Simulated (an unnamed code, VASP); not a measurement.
# One calculation of GaP, two programs

INCAR

```
SYSTEM = GaP
PREC = Accurate
ENCUT = 520
EDIFF = 1E-6
ISMEAR = 0
SIGMA = 0.023
LREAL = .False.
LASPH = .True.
NELM = 60
ALGO = Fast
ISIF = 2
LWAVE = .False.
LCHARG = .True.
GGA = PE
LELF = .True.
LVHAR = .True.
NBANDS = 26
```

File KPOINTS:

```
regular mesh
0
Gamma
  8 8 4
  0 0 0
```

The input POSCAR:

```
GaP
1.0
    3.8417188846      0.0000000000      0.0000000000
   -1.9208594423      3.3270261483      0.0000000000
    0.0000000000      0.0000000000      6.3329327300
Ga P
2 2
Direct
    0.3333333333      0.6666666667      0.0000544900
    0.6666666667      0.3333333333      0.5000544900
    0.3333333333      0.6666666667      0.3739455100
    0.6666666667      0.3333333333      0.8739455100
```

The input input.yaml:

```yaml
crystal:
  lattice:
    - [3.8417188846, 0.0, 0.0]
    - [-1.9208594423, 3.3270261483, 0.0]
    - [0.0, 0.0, 6.33293273]
  atoms:
    - { symbol: Ga, position: [0.3333333333, 0.6666666667, 5.449e-05] }
    - { symbol: Ga, position: [0.6666666667, 0.3333333333, 0.50005449] }
    - { symbol: P, position: [0.3333333333, 0.6666666667, 0.37394551] }
    - { symbol: P, position: [0.6666666667, 0.3333333333, 0.87394551] }
hamiltonian:
  xc: pbe
  pseudopotentials: { kind: paw }
kpoints:
  mp_grid: { grid: [8, 8, 4] }
scf:
  occupations: { method: gaussian, width: 0.023 }
output:
  forces: true
  stress: true
  eigenvalues: true
```

Measurements of this composition are mostly on another form, of space group No. 216.

Alike in both runs: task single point; functional PBE; k mesh 8 × 8 × 4; occupations gaussian, width 0.023 eV; no spin polarisation.

|  | VASP | unnamed code |
| --- | --- | --- |
| version | VASP 6.6.1 | unnamed code |
| potentials or method | VASP PAW PBE potentials, release 64 (Ga_d, P) | unnamed-code PAW |
| plane-wave cutoff (eV) | 520 | 420 |
| valence electrons in the cell | 36 | 36 |

|  | VASP | unnamed code | unnamed code less VASP |
| --- | --- | --- | --- |
| gap on the k mesh at the Fermi level (eV) | 1.37 | 1.37 | +0.001 |
| least direct gap on the mesh (eV) | 1.37 | 1.37 | +0.001 |
| pressure (GPa) | 2.5 | 2.5 | 0.00 |

With one functional, cell and mesh, what is left measures potentials, basis and numerics.

A k mesh can miss the band edges. As with any semilocal functional, this PBE gap is likely too small.

Cost of the runs:

- unnamed code: 2.8 s of wall time on 2 threads of an Intel Xeon at 2.7 GHz, started by `dft run input.yaml --threads 2 --pin off --max-ram 5632MiB --backend cpu --events-out ev --progress --plain --runs-dir out`.

Each run was timed once on a host shared with other jobs, which can slow it. A time includes anything else that the run computed. The unnamed code was a development build.
